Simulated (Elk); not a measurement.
**Mo2C: equation of state with PBEsol**

Crystal: Mo2C.

```
Mo C
1.0
     3.05605    0.00000    0.00000
    -1.52802    2.64662    0.00000
     0.00000    0.00000    4.63896
Mo C
2 1
Direct
  0.66667 0.33333 0.75023
  0.33333 0.66667 0.24977
  0.00000 0.00000 0.50000
```

The cell comes from a database or a generator and needn't be the stable form of this composition.

- Program: Elk 11.2.3 (patched build)
- Task: equation of state
- Functional: PBEsol
- Potentials or basis: APW+lo converged
- rgkmax: 10
- k mesh: 10 × 10 × 6
- Occupations: fermi-dirac, width 0.05 eV
- Spin: no spin polarisation

```
Equilibrium volume                        : 12.27 Å³/atom
Bulk modulus at fixed shape and positions : 320 GPa
Pressure derivative of the bulk modulus   : 4.3
```

Energy against volume, from the lowest point:
```csv
volume (Å³/atom),energy (meV/atom)
11.757,23.49
12.007,6.02
12.257,0.00
12.507,4.25
12.757,17.73
13.007,39.48
13.257,68.64
```

All runs of the series together: 24 min on 4 threads of Arm Neoverse V1 (shared host).

Caveat: the cell was scaled at fixed shape and fractional positions, which overstates the stiffness of a crystal with free parameters, most of all of layers and chains.
